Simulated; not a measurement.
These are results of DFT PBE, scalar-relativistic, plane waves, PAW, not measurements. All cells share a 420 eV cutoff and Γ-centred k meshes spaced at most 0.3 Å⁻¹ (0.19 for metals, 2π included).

These are static lattice energies at zero pressure. Only the structures computed here compete, so a lower one can exist. The k mesh leaves about 4 meV/atom of noise in metals. No run is spin-polarised.

Task: Order these relaxed structures of SrGaSnH by energy, lowest first, with the energy over the lowest of them.
A. Space group P4/nmm (No. 129), tetragonal, a = 4.490 Å, c = 8.826 Å. Around Sr lie 4 H at 2.53 Å; Ga has 4 Sn at 2.83 Å and 4 Ga at 3.18 Å; Sn has 4 Ga at 2.83 Å; H is coordinated by 4 Sr at 2.53 Å.
B. Space group P3m1 (No. 156), trigonal, a = 4.486 Å, c = 5.183 Å. Sr is coordinated by 3 H at 2.61 Å; Ga has 1 H at 1.75 Å; Sn has 3 Ga at 2.70 Å; around H lie 1 Ga at 1.75 Å.

Result: B (0 meV/atom), A (47 meV/atom).

Cost: 10 of the runs behind this needed 8.3 s to 5.4 min of wall time each (median 2.9 min), on 1 to 4 threads of various Arm Neoverse and Intel Xeon processors (where recorded). Some hosts were shared, so the times are rough. The program was a development build.
